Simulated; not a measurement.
The cell is COD entry 9008809, as deposited and not checked against the literature; nothing was relaxed. The listed cell was then made from it by scaling, straining or moving an atom.

CaTl: DFT, r2SCAN, all-electron LAPW, scalar-relativistic. What sets it apart from a plain run of this crystal: functional r2scan, volume scaled by 1.04.

```yaml
crystal:
  lattice:
    - [3.8976242265, 0.0, 0.0]
    - [0.0, 3.8976242265, 0.0]
    - [0.0, 0.0, 3.8976242265]
  atoms:
    - { symbol: Ca, position: [0.0, 0.0, 0.0] }
    - { symbol: Tl, position: [0.5, 0.5, 0.5] }
kpoints:
  mp_grid: { grid: [10, 10, 10] }
scf:
  occupations: { method: fermi_dirac, width: 0.03 }
hamiltonian:
  xc: r2scan
  pseudopotentials: { kind: all_electron, lapw: { basis_error: 0.001 } }
output:
  forces: true
  stress: true
  eigenvalues: true
```

Output (standing set-up lines are left out):

```
LAPW: plane waves up to 6.168 Å⁻¹, error target 1.0e-3 eV per atom; small_component_spin mean_spin; Ca in spheres of 1.572 Å, 10 of its electrons in bands, Dirac shells []; Tl in spheres of 1.803 Å, 35 of its electrons in bands, Dirac shells []
Functional definition: r2SCAN
  parameter k0 = 0.174
  parameter k1 = 0.065
  parameter a1 = 4.9479
  exchange = r2scan_x(k0 = k0, k1 = k1, a1 = a1)
  correlation = r2scan_c
Crystal: 2 atoms, lattice volume = 59.211 Å³
Basis set: ecut = 144.93556522890327 eV, 251 PW (Γ), exchange–correlation at level 3
Space group: Pm-3m (ITA 221), of the structure as read, at distance tolerance 3.9e-5 Å
Functional: x = r2scan, c = r2scan; τ floored in thin density (d = 2e-4 eV/Å³)
iter 1 solved again at ethr=5.83e-5 eV; its pass at ethr=1.00e-1 eV (dr2=2.62e-2 eV) is discarded
SCF iter   1: F=—  HF=-569362.137728 eV  |F-HF|=—  |Δ(HF+E_count)|=         —  Δρ=5.23e-3  dr2=2.63e-2  dr2_τ=7.87e-1  ethr=5.83e-5  ⟨swp⟩=3.2  Hψ=10199  notcnv=0
preconditioner: auto → Resta (q_TF=auto, 2.606 Å⁻¹)  ε∞=3.7  [insulator: Δε(μ)=0.078 eV  Ē_g=11.479 eV  σ=0.030 eV  W_gap=0.55  n_scr=18 (ndim 8)  ℏωp=18.7 eV  f_vac=0.000  D(μ)=0.31/eV (n_scr^D=0)  ε∞_Penn≈3.7]
SCF iter   2: F=—  HF=-569362.203782 eV  |F-HF|=—  |Δ(HF+E_count)|=   6.61e-2  Δρ=5.36e-3  dr2=4.49e-2  dr2_τ=8.49e-3  ethr=5.83e-5  ⟨swp⟩=2.9  Hψ=5068  notcnv=0
SCF iter   3: F=—  HF=-569362.229745 eV  |F-HF|=—  |Δ(HF+E_count)|=   2.60e-2  Δρ=4.06e-3  dr2=2.64e-2  dr2_τ=2.42e-2  ethr=5.83e-5  ⟨swp⟩=2.0  Hψ=4982  notcnv=0
iter 4 solved again at ethr=4.02e-6 eV; its pass at ethr=5.83e-5 eV (dr2=1.81e-3 eV) is discarded
SCF iter   4: F=—  HF=-569362.252227 eV  |F-HF|=—  |Δ(HF+E_count)|=   2.25e-2  Δρ=1.02e-3  dr2=1.81e-3  dr2_τ=4.34e-2  ethr=4.02e-6  ⟨swp⟩=2.0  Hψ=8038  notcnv=0
SCF iter   5: F=—  HF=-569362.252337 eV  |F-HF|=—  |Δ(HF+E_count)|=         —  Δρ=3.41e-4  dr2=1.59e-4  dr2_τ=2.47e-3  ethr=4.02e-6  ⟨swp⟩=3.0  Hψ=4938  notcnv=0
the basis was enlarged: its passes take 475.4 KiB over the memory plan, 1 of 1 planned eigensolver slots
SCF iter   6: F=—  HF=-569362.252438 eV  |F-HF|=—  |Δ(HF+E_count)|=   1.01e-4  Δρ=9.40e-5  dr2=7.71e-6  dr2_τ=1.39e-5  ethr=3.54e-7  ⟨swp⟩=3.0  Hψ=4885  notcnv=0
SCF iter   7: F=—  HF=-569362.252447 eV  |F-HF|=—  |Δ(HF+E_count)|=   8.65e-6  Δρ=3.28e-5  dr2=1.20e-6  dr2_τ=1.67e-7  ethr=1.71e-8  ⟨swp⟩=3.0  Hψ=5054  notcnv=0
SCF iter   8: F=—  HF=-569362.252448 eV  |F-HF|=—  |Δ(HF+E_count)|=   1.06e-6  Δρ=9.81e-6  dr2=8.19e-8  dr2_τ=6.29e-7  ethr=2.67e-9  ⟨swp⟩=3.0  Hψ=4882  notcnv=0
SCF iter   9: F=-569362.252448 eV  HF=-569362.252448 eV  |F-HF|=4.77e-9  |Δ(HF+E_count)|=   6.67e-8  Δρ=2.96e-6  dr2=7.81e-9  dr2_τ=4.17e-10  ethr=1.82e-10  ⟨swp⟩=3.0  Hψ=4881  notcnv=0
SCF 1 converged in 9 iterations: F = -569362.252448 eV  dr2 = 7.81e-9
SCF converged after 9 iterations
Free energy (F): -569362.252448 eV
Harris-Foulkes:  -569362.252448 eV  (|F-HF|=4.77e-9)
Internal energy: -569362.251218 eV  (E = F + TS)
E sigma→0 (E₀):  -569362.251833 eV
Entropy (-TS):   -0.001230 eV (-0.615 meV/atom)
Fermi energy:    11.597292 eV
--- Per-component energies (eV) ---
  E_band       = -2104.086579
  E_kinetic    = 651182.341511
  E_xc         = -11414.277586
  E_electrostatic = -1209130.315142  (all electrons and nuclei)
  E_smearing   = -0.001230  (= −TS)
  E_closure    = 0.000000  (closes the sum)
  Σ components = -569362.252448   (vs F -569362.252448, Δ=0.00e0)
  Basis errors (estimates in eV, not in F): energy 5.0e-4 per atom: plane waves 4.6e-4 (3.2e-4 summed), levels above the bands 1.7e-64, relativity 8.6e-7, radial functions 4.3e-5, core shells 1.2e-7; eigenvalues (radial functions only) 1.2e-6; not estimated: angular momenta, meshes, grids; target (lapw.basis_error) 1.0e-3; muffin-tin radii Ca 1.572 Å, Tl 1.803 Å
--- Forces (eV/Å), atoms counted from 1 ---
  atom   1  Ca    -0.00000000    -0.00000000    -0.00000000
  atom   2  Tl     0.00000000    -0.00000000     0.00000000
  max |Σ_I F_I| component: 1.97e-31 eV/Å
--- Stress (GPa, compression-positive) ---
       -1.035314       0.000000       0.000000
        0.000000      -1.035314       0.000000
        0.000000       0.000000      -1.035314
  P = ⅓ Tr σ = -1.0353 GPa (-10.353 kbar)
--- Band table (eV; the first three rows and the last of 56) ---
  k-point 0: bands = ["-117.7272", "-99.7339", "-99.7307", "-99.7307", "-99.7307", "-99.7282", "-99.7282", "-99.7282", "-62.3097", "-62.3097", "-62.3097", "-31.8629", "-11.9468", "-11.9468", "-11.9468", "-0.4546", "-0.4546", "-0.2630", "-0.2630", "-0.2630", "2.8738", "13.1559", "13.1559", "14.6291", "14.6291", "14.6291", "15.8749"]
  k-point 1: bands = ["-117.7272", "-99.7339", "-99.7307", "-99.7307", "-99.7307", "-99.7282", "-99.7282", "-99.7282", "-62.3097", "-62.3097", "-62.3097", "-31.8624", "-11.9554", "-11.9462", "-11.9462", "-0.4524", "-0.4346", "-0.2688", "-0.2688", "-0.2619", "2.9776", "12.5819", "13.1812", "14.4110", "14.4110", "14.4843", "15.8717"]
  k-point 2: bands = ["-117.7272", "-99.7339", "-99.7307", "-99.7307", "-99.7307", "-99.7282", "-99.7282", "-99.7282", "-62.3099", "-62.3096", "-62.3096", "-31.8612", "-11.9777", "-11.9446", "-11.9446", "-0.4466", "-0.3828", "-0.2840", "-0.2840", "-0.2591", "3.2814", "11.2176", "13.2500", "14.0389", "14.0389", "14.7420", "15.8632"]
  k-point 55: bands = ["-117.7272", "-99.7339", "-99.7307", "-99.7307", "-99.7307", "-99.7282", "-99.7282", "-99.7282", "-62.3102", "-62.3102", "-62.3102", "-31.8482", "-12.0114", "-12.0114", "-12.0114", "-0.4045", "-0.4045", "-0.4045", "-0.0954", "-0.0954", "7.0856", "10.1730", "10.1730", "10.1730", "15.6395", "15.6395", "15.6395"]
```

Run time: the run behind this (2 atoms in its input) took 16 s on one thread (processor not recorded). The program was a development build.
